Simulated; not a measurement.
La: the effect of functional

Crystal: La.

```xyz
2
Lattice="3.7500 0.0000 0.0000 -1.8750 3.2476 0.0000 0.0000 0.0000 6.0700" Properties=species:S:1:pos:R:3 pbc="T T T"
La    1.8750    1.0825    4.5525
La    0.0000    2.1651    1.5175
```

This isn't the form of La at room conditions, which is double hcp.

Alike in all runs:

* Program: an electronic-structure code
* Task: band structure
* Potentials or basis: all-electron LAPW, scalar-relativistic
* Basis error allowed: 0.001 eV/atom
* k mesh: 8 × 8 × 5
* Occupations: fermi-dirac, width 0.05 eV
* Spin: no spin polarisation

| functional | cutoff | pressure (GPa) |
| --- | --- | --- |
| PBEsol | 120 eV (chosen from the basis error) | ? |
| LDA | 120 eV (chosen from the basis error) | -2.8 |
| r2SCAN | 121 eV (chosen from the basis error) | 0.9 |

What does the run with functional PBEsol give?

Pressure -1.4 GPa.

Runs at the PBE level aren't shown here.

Wall time of the runs with 2 atoms in the input: PBEsol band structure, 5.7 s; LDA band structure, 5.7 s; r2SCAN band structure, 6.8 s. They ran on 2 threads of Arm Neoverse V2. Each time covers all that its run computed. The hosts were shared, and the program was a development build.
